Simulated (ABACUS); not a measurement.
The system is Th.

```xyz
1
Lattice="-2.0550 2.0550 2.0550 2.0550 -2.0550 2.0550 2.0550 2.0550 -2.0550" Properties=species:S:1:pos:R:3 pbc="T T T"
Th    0.0000    0.0000    0.0000
```

This isn't the form of Th at room conditions, which is fcc.

```yaml
Program: ABACUS 3.10.1
Task: single point
Functional: PBE
Potentials_or_basis: PseudoDojo NC SR 0.4.1 PBE standard, unnamed-code NC actinides
Cutoff: 952 eV
Density_cutoff: 3810 eV
Basis: plane waves
k_mesh: 9 × 9 × 9
Occupations: fermi-dirac, width 0.05 eV
Spin: no spin polarisation
```

On this cell: pressure -3.4 GPa; band gap on the k mesh none (metal or under the smearing width).

The same run follows on a disturbed copy (cell strained at random at fixed volume):

```xyz
1
Lattice="-2.1273 1.9922 2.0969 2.0658 -1.9866 2.0297 2.1449 2.0042 -2.0913" Properties=species:S:1:pos:R:3 pbc="T T T"
Th    0.0102    0.0383   -0.0039
```

Task: What does the disturbed cell give?

Result: The energy (extrapolated to zero smearing) moves by -4.9 meV/atom; pressure -3.3 GPa; band gap on the k mesh none (metal or under the smearing width).

Stress tensor (GPa, compression positive):
```
-2.47 -0.17  0.64
-0.17 -4.56 -0.05
 0.64 -0.05 -3.00
```

The energy falls, though the first cell shows no forces: that form is unstable against this distortion, unless noise or another electronic state is at work.

Caveats: spin-orbit coupling is left out, which moves the levels of the heavy elements.

Run times: of two timed runs behind this (PBE single point), the shorter took 5.1 s of wall time and the longer 41 s, on 4 MPI ranks of AMD EPYC 9R45 (Zen 5). Launch command: `OMP_NUM_THREADS=1 mpirun -np 4 abacus > log`. The hosts were shared with other jobs.
